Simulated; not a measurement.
## Levels of theory for PbHfO3 (Pm-3m)

All numbers come from a plane-wave code. No magnetic order and no zero-point or thermal motion.

The cell is PbHfO3 (Pm-3m) from a database of computed structures; cell and atoms were relaxed with r2SCAN. The symmetry is Pm-3m (No. 221, cubic); conventional cell a = 4.132 Å, 14.11 Å³ an atom. Around Hf lie 6 O at 2.07 Å; around Pb lie 12 O at 2.92 Å; around O lie 2 Hf at 2.07 Å and 4 Pb at 2.92 Å.

```xyz
5
Lattice="4.1320 0.0000 0.0000 0.0000 4.1320 0.0000 0.0000 0.0000 4.1320" Properties=species:S:1:pos:R:3 pbc="T T T"
Hf    2.0660    2.0660    2.0660
Pb    0.0000    0.0000    0.0000
O     0.0000    2.0660    2.0660
O     2.0660    0.0000    2.0660
O     2.0660    2.0660    0.0000
```

Band edges at fixed r2SCAN geometry:

| level | k mesh | gap (eV) | kind | edges | least direct gap (eV) | rough cost |
| --- | --- | --- | --- | --- | --- | --- |
| PBE | 6×6×6 | 2.47 | direct | X | 2.47 | 7 core-seconds |
| PBE+SOC | 6×6×6 | 2.11 | direct | X | 2.11 | 40 core-seconds |
| r2SCAN | 6×6×6 | 2.91 | direct | X | 2.91 | 10 core-seconds |
| HSE06 | 4×4×4 | 3.50 | direct | X | 3.50 | 2.1 core-minutes |
| PBE0 | 4×4×4 | 4.18 | direct | X | 4.18 | 2.1 core-minutes |

PBE: smearing of 0.02 eV; the others have fixed occupations.
Wave cutoffs: 420 eV, 500 eV (r2SCAN).
Costs come from shared machines and give only the order; PBE's includes the band path. The runs had 4 threads of Arm Neoverse V1 (shared host).

With HSE06 the gap is 3.50 eV and direct, at X. Spin-orbit coupling changes the PBE gap by -0.36 eV, to 2.11 eV; at Γ the threefold valence level splits into a fourfold and a twofold level 0.40 eV apart, the fourfold one on top.

r2SCAN covers 43 % of the step from PBE to HSE06, while HSE06 needs about 13 times r2SCAN's rough cost (on a coarser mesh). For gaps to 0.1 eV, spin-orbit coupling (up to 0.36 eV here) has to be included. All these functionals give a gap of the same kind, direct.

r2SCAN (ground state on 6×6×6): The electronic dielectric tensor ε∞ is 6.01 in all directions. Born charges, averaged over directions: Hf +5.65, Pb +3.89, O -3.18 e.

On the PBEsol cell (a = 4.119 Å), with PBEsol: One optical level at Γ is imaginary (120i cm⁻¹, printed negative), so this structure is unstable at this level. The program warns that the force constants, and all that is formed from them, aren't settled on this k mesh. The electronic dielectric tensor ε∞ is 6.77 in all directions. Born charges, averaged over directions: Hf +5.71, Pb +3.93, O -3.21 e.

Only the levels marked +SOC include spin-orbit coupling.

The meshes of the hybrids are coarse, so their gaps aren't converged to the digits shown.
